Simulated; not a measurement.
**H₂SeO₄ — electric field gradients**

The cell is a computed structure from the Materials Project (it need not be an observed phase), atoms as given.

Space group P2_1 (No. 4); a = 8.4623, b = 4.7462, c = 9.2539 Å, β = 90.50°.

```
site  Wyckoff  site symmetry       x       y       z
  H1       2a              1  0.0265  0.5977  0.2086
  H3       2a              1  0.7138  0.5265  0.9921
  H5       2a              1  0.7812  0.5128  0.4989
  H7       2a              1  0.5247  0.9449  0.2957
 Se9       2a              1  0.7184  0.0924  0.8830
Se11       2a              1  0.7809  0.9456  0.3888
 O13       2a              1  0.6340  0.2452  0.7441
 O15       2a              1  0.8662  0.7902  0.2528
 O17       2a              1  0.6284  0.8236  0.9567
 O19       2a              1  0.8712  0.2120  0.4661
 O21       2a              1  0.7645  0.3367  0.0172
 O23       2a              1  0.7287  0.7014  0.5210
 O25       2a              1  0.9013  0.9537  0.8371
 O27       2a              1  0.6004  0.0899  0.3368
```

One atom of each set is listed.

Level of theory: DFT, PBE, plane waves and PAW, scalar-relativistic, 420 eV cutoff, Γ-centred 3×5×3 k-points, Fermi–Dirac smearing 0.02 eV.

V_zz is the principal component of the electric field gradient with the largest magnitude, η = (V_xx − V_yy)/V_zz and C_Q = eQV_zz/h.

²H: I = 1, Q = 2.858 mb; 17O: I = 5/2, Q = -25.58 mb. Quadrupole moments are those of Pyykkö's year-2017 table.

Question: Which values are expected at the nuclei?

Answer: 

```csv
site,atoms,first shell,V_zz (10²¹ V/m²),η,C_Q (MHz)
H1,2,1 O at 1.01 Å; also 1 O at 1.69 Å,2.78,0.15,0.192
H3,2,1 O at 1.02 Å; also 1 O at 1.62 Å,2.40,0.16,0.166
H5,2,1 O at 1.02 Å; also 1 O at 1.65 Å,2.48,0.16,0.171
H7,2,1 O at 1.01 Å; also 1 O at 1.68 Å,2.76,0.15,0.191
Se9,2,4 O at 1.63–1.74 Å,-8.23,0.53,–
Se11,2,4 O at 1.63–1.74 Å,-8.37,0.54,–
O13,2,1 Se at 1.63 Å; also 1 H at 1.68 Å,19.04,0.10,-11.8
O15,2,1 Se at 1.63 Å; also 1 H at 1.69 Å,19.04,0.09,-11.8
O17,2,1 Se at 1.64 Å; also 1 H at 1.62 Å,19.26,0.13,-11.9
O19,2,1 Se at 1.64 Å; also 1 H at 1.65 Å,19.29,0.12,-11.9
O21,2,"1 H at 1.02 Å, 1 Se at 1.74 Å, angle 109°",16.13,0.87,-9.98
O23,2,"1 H at 1.02 Å, 1 Se at 1.74 Å, angle 109°",16.05,0.89,-9.92
O25,2,"1 H at 1.01 Å, 1 Se at 1.74 Å, angle 113°",16.10,0.95,-9.96
O27,2,"1 H at 1.01 Å, 1 Se at 1.74 Å, angle 113°",16.11,0.94,-9.96
```

At H1, H3, H5 and H7 V_zz points along its bond to O (within 1°) in each case. At O13, O15, O17 and O19 V_zz points along its bond to Se (within 2°) in each case.

Se has no stable isotope with a ground-state quadrupole moment in the table, so no C_Q is given.

The largest force is 0.4 eV/Å, so the atoms aren't at the calculated equilibrium and relaxing them would move these values. Where η is near 1 the sign of V_zz means little.

The run took 1.9 min of wall time (1.9 min of CPU time) and 0.81 GiB at its peak, on 1 thread of Arm Neoverse V1 (aarch64; 8 cores open to the job, memory cap 2.5 GiB, no GPU), a shared host with a load of 0.3 a core.
